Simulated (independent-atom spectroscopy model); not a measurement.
Electron backscattering and penetration of NaP₅

Material: NaP₅, density 2.35 g/cm³ (from a DFT-relaxed cell). Simulated by single-scattering Monte Carlo in a thick homogeneous target (6000 tracks per energy, so values carry statistical noise): Dirac partial-wave elastic cross sections of free atoms and continuous slowing down by the Joy-Luo formula, without straggling or secondary electrons. Tracks are followed down to 3 % of the beam energy or 100 eV, whichever is larger.

Beam tilt 0° from the normal.

```
beam (keV)  backscatter coefficient  mean exit energy / beam energy  depth holding 99 % of tracks (nm)  median deposition depth (nm)  radius holding 90 % of exits (nm)
         3                     0.19                            0.64                                160                            56                                 91
        10                     0.16                            0.63                               1200                           410                                670
        30                     0.16                            0.61                               7700                          2900                               4700
```

Run: 1.4 s of CPU time on 1 thread of Intel(R) Xeon(R) Processor @ 2.60GHz (shared host), peak memory 0.87 GiB.
